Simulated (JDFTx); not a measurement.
SnS:

```xyz
4
Lattice="2.0740 -5.7400 0.0000 2.0740 5.7400 0.0000 0.0000 0.0000 4.1770" Properties=species:S:1:pos:R:3 pbc="T T T"
Sn    2.0740    4.3624    3.1327
Sn    2.0740   -4.3624    1.0442
S     2.0740    1.7335    3.1327
S     2.0740   -1.7335    1.0442
```

Measurements of this composition are mostly on another form, of space group No. 62.

Base run:

| Item | Value |
| --- | --- |
| Program | JDFTx 1.7.0 (patched build) |
| Functional | PBE |
| Potentials or basis | PseudoDojo-SR-PBE-0.5-standard |
| Cutoff | 980 eV |
| Density cutoff | 7837 eV |
| k mesh | 4 × 4 × 4 |
| Occupations | fermi-dirac, width 0.05 eV |
| Spin | no spin polarisation |

Its results: band gap on the k mesh 0.81 eV, indirect (least direct gap 1.24 eV); pressure -1.3 GPa; largest force 0.425 eV/Å.

Q: The run is repeated on the same cell with these changes: functional from PBE to LDA; potentials or basis from PseudoDojo-SR-PBE-0.5-standard to PseudoDojo-SR-LDA-0.4.1-standard. What comes out?

A: Band gap on the k mesh 0.77 eV, indirect (least direct gap 1.12 eV); pressure -5.7 GPa; largest force 0.577 eV/Å.

Caveats: spin-orbit coupling is left out, which moves the levels of the heavy elements; the cell was measured hot, at 905 K; the empty levels aren't tightly converged (some runs).

A k mesh can miss the band edges.

Wall times with 4 atoms in the input: PBE single point, 3.5 min; LDA single point, 3.8 min. They ran on one thread of Arm Neoverse V2. Launch command: `jdftx -c 1 -i SnS.in -o SnS.out`. The times give a sense of scale, and aren't a controlled comparison. The hosts were shared, so the times are rough.
